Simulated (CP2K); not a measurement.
The system is SnS.

```
Sn S
1.0
     4.10122    0.00000    0.00000
     2.05061    3.55176    0.00000
     2.05061    1.18392    3.34863
Sn S
1 1
Direct
  0.50000 0.50000 0.50000
  0.00000 0.00000 0.00000
```

Measurements of this composition are mostly on another form, of space group No. 62.

Base run:

```yaml
Program: CP2K 2026.2
Functional: PBE
Potentials_or_basis: POTENTIAL_UZH Sn GTH-SCAN-q4, S GTH-SCAN-q6; DZVP-MOLOPT-SR-GTH basis
Density_cutoff: 6123 eV
k_mesh: 8 × 8 × 8
Occupations: fermi-dirac, width 0.05 eV
Spin: no spin polarisation
```

Its results: band gap on the k mesh 0.54 eV, direct; pressure -1.8 GPa.

Problem. The run is repeated on the same cell with these changes: potentials or basis from POTENTIAL_UZH Sn GTH-SCAN-q4, S GTH-SCAN-q6; DZVP-MOLOPT-SR-GTH basis to GTH_POTENTIALS Sn GTH-PBE-q4, S GTH-PBE-q6; DZVP-MOLOPT-SR-GTH basis; potentials from Sn GTH-SCAN-q4 of POTENTIAL_UZH, S GTH-SCAN-q6 of POTENTIAL_UZH to Sn GTH-PBE-q4 of GTH_POTENTIALS, S GTH-PBE-q6 of GTH_POTENTIALS. What comes out?

Solution. Band gap on the k mesh 0.62 eV, direct; pressure 2.2 GPa.

Caveats: spin-orbit coupling is left out, which moves the levels of the heavy elements; the basis of atomic orbitals isn't converged, which shifts pressures, moduli and gaps; the potentials were made for another functional, which shifts forces and pressure (some runs).

A k mesh can miss the band edges.

Time and hardware: the PBE single point behind this (2 atoms in its input) took 20 s of wall time on one thread of Arm Neoverse V1. The command was `OMP_NUM_THREADS=1 cp2k.psmp -i sns_scf.inp -o sns_scf.out`. The host was shared, so the time is rough.
